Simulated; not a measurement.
**AgAu: the effect of functional**

AgAu:

```xyz
2
Lattice="1.4862 0.8580 4.8234 -1.4862 0.8580 4.8234 0.0000 -1.7161 4.8234" Properties=species:S:1:pos:R:3 pbc="T T T"
Au    0.0000    0.0000    7.2351
Ag    0.0000    0.0000    0.0000
```

The cell comes from a database or a generator and needn't be the stable form of this composition.

The cell isn't the ideal one: volume scaled by 1.06.

Alike in all runs:

```yaml
Program: an electronic-structure code
Task: single point
Potentials_or_basis: built-in PAW
k_mesh: 11 × 11 × 11
Occupations: fermi-dirac, width 0.05 eV
Spin: no spin polarisation
```

One run gave: pressure -6.5 GPa. Which functional did it use?
A. PBEsol
B. LDA
C. r2SCAN

C.

```tsv
functional	cutoff	pressure (GPa)
LDA	420 eV (not typed: the program's choice for these potentials)	-14.6
PBEsol	420 eV (not typed: the program's choice for these potentials)	-10.5
r2SCAN	500 eV (not typed: the program's choice for these potentials)	-6.5
```

Caveats: the PAW data sets come from PBE, with cores solved anew for the run's functional, which leaves a small shift of forces and pressure.

Runs at the PBE level aren't shown here.

Wall-clock times with 2 atoms in the input: PBEsol single point, 4.4 s; LDA single point, 6.8 s; r2SCAN single point, 10 s. They ran on one thread of Intel Xeon at 2.3 GHz. This isn't a like-for-like benchmark. The hosts were shared with other jobs. The program was a development build.
